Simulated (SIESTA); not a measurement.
CuF2, 3 atoms in the cell. The structure is tetragonal, space group I4/mmm (No. 139). The conventional cell has a = 3.733 Å, b = 3.733 Å, c = 11.934 Å, α = 90.00°, β = 90.00°, γ = 90.00°. Cu (site symmetry 4/mmm) has 4 F at 1.87 Å as nearest neighbours. F (site symmetry mmm) has 2 Cu at 1.87 Å as nearest neighbours. The cell comes from a database or a generator and needn't be the stable form of this composition.

| Quantity | Value |
| --- | --- |
| Program | SIESTA 5.4.2 |
| Task | band structure |
| Functional | PBEsol |
| Potentials or basis | PseudoDojo 0.4 standard (PBEsol files) |
| Basis | DZP (energy shift 0.003 Ry; two zetas on semicore shells) |
| Grid cutoff | 800 Ry |
| Energy shift | 0.003 Ry |
| k mesh | 10 × 10 × 10 |
| Occupations | fermi-dirac, width 0.05 eV |
| Spin | no spin polarisation |

Potentials or basis: PseudoDojo 0.4 standard (PBEsol files), DZP (energy shift 0.003 Ry; two zetas on semicore shells).

The run is started by

```sh
$ siesta CuF2.fdf > CuF2.out 2>&1
```

Hardware: 1 thread of Arm Neoverse V1, with other jobs on the host.

Question: Estimate the wall time of this run.

Answer: It took 33 s on 1 thread of Arm Neoverse V1, with other jobs on the host, peak memory 0.29 GiB. Counts: scf iterations 11, k points 560, bands 49.
